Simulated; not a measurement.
All cells below were computed with PBE (plane-wave PAW, no spin polarisation, atoms fixed as given).

Task: Which of them gave these results: no gap, pressure 1.4 GPa, largest force 0.00 eV/Å, largest positive Bader charge +1.48 e?
A.
LaSb (420 eV, 9×9×9 mesh on the cell that ran, as a rule the primitive one, fermi-dirac 0.017 eV)
```cif
data_structure
_symmetry_space_group_name_H-M 'Fm-3m'
_symmetry_Int_Tables_number 225
_cell_length_a 6.4933
_cell_length_b 6.4933
_cell_length_c 6.4933
_cell_angle_alpha 90.000
_cell_angle_beta 90.000
_cell_angle_gamma 90.000
_cell_volume 273.77
loop_
_atom_site_label
_atom_site_type_symbol
_atom_site_symmetry_multiplicity
_atom_site_Wyckoff_symbol
_atom_site_fract_x
_atom_site_fract_y
_atom_site_fract_z
_atom_site_occupancy
La1 La 4 a 0.00000 0.00000 0.00000 1
Sb1 Sb 4 b 0.50000 0.00000 0.00000 1
```
B.
Li3BrO (420 eV, 6×6×6 mesh on the cell that ran, as a rule the primitive one, fermi-dirac 0.1 eV)
Space group Pm-3m (No. 221). a = 4.030 Å, b = 4.030 Å, c = 4.030 Å, α = 90.00°, β = 90.00°, γ = 90.00°
```
atom  site  symmetry       x       y       z
  Li    3d    4/mm.m  0.5000  0.0000  0.0000
  Br    1b      m-3m  0.5000  0.5000  0.5000
   O    1a      m-3m  0.0000  0.0000  0.0000
```
C.
Na4HgP2 (420 eV, 6×6×6 mesh on the cell that ran, as a rule the primitive one, fermi-dirac 0.0982 eV)
```cif
data_structure
_symmetry_space_group_name_H-M 'R-3m:H'
_symmetry_Int_Tables_number 166
_cell_length_a 4.9907
_cell_length_b 4.9907
_cell_length_c 25.3593
_cell_angle_alpha 90.000
_cell_angle_beta 90.000
_cell_angle_gamma 120.000
_cell_volume 547.01
loop_
_atom_site_label
_atom_site_type_symbol
_atom_site_symmetry_multiplicity
_atom_site_Wyckoff_symbol
_atom_site_fract_x
_atom_site_fract_y
_atom_site_fract_z
_atom_site_occupancy
Na1 Na 6 c 0.00000 0.00000 0.20750 1
Hg1 Hg 3 a 0.00000 0.00000 0.00000 1
P1 P 6 c 0.00000 0.00000 0.09330 1
Na2 Na 6 c 0.33333 0.66667 0.06857 1
```

Result: A. The others gave Na4HgP2: gap 1.00 eV, 1.1 GPa; Li3BrO: gap 4.20 eV, -1.5 GPa.

Origins: Na4HgP2, a database entry at a rescaled volume; Li3BrO, a database entry at a rescaled volume; LaSb, a database entry at a rescaled volume. Caveats for one or more cells: no spin-orbit coupling, which can shift this gap by tenths of an eV.

Timing: 3 timed runs behind this (inputs of 2 to 7 atoms) took 11 to 73 s of wall time each, on one thread (processor not recorded). The program was a development build.
